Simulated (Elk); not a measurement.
## HgI2 in Elk: the effect of functional

HgI2:

```
Hg I
1.0
     2.36680   -3.70415    0.00000
     2.36680    3.70415    0.00000
     0.00000    0.00000   13.94300
Hg I
2 4
Direct
  0.34140 0.65860 0.50390
  0.65860 0.34140 0.00390
  0.59310 0.40690 0.37110
  0.40690 0.59310 0.87110
  0.08940 0.91060 0.63680
  0.91060 0.08940 0.13680
```

Alike in all runs:

* Program: Elk 11.2.3 (patched build)
* Task: band structure
* Potentials or basis: APW+lo
* rgkmax: 8
* k mesh: 7 × 7 × 2
* Occupations: fermi-dirac, width 0.05 eV
* Spin: no spin polarisation

**Question.** One run gave: gap on the mesh 2.78 eV. Which functional did it use?
A. LDA
B. TB-mBJ
C. PBEsol

**Answer.** B.

```csv
functional,gap on the mesh (eV)
PBEsol,2.03
LDA,1.95
TB-mBJ,2.78
```

Caveats: spin-orbit coupling is left out, which moves the levels of the heavy elements; some core charge leaks from the spheres; this is a model potential without an energy functional, so only levels have meaning (some runs).

A k mesh can miss the band edges.

Wall times with 6 atoms in the input: PBEsol band structure, 5 min; LDA band structure, 5.3 min; TB-mBJ band structure, 20 min. They ran on 8 threads of Arm Neoverse V1. Launch command: `OMP_NUM_THREADS=8 elk`. The times give a sense of scale, and aren't a controlled comparison. The hosts were shared with other jobs.
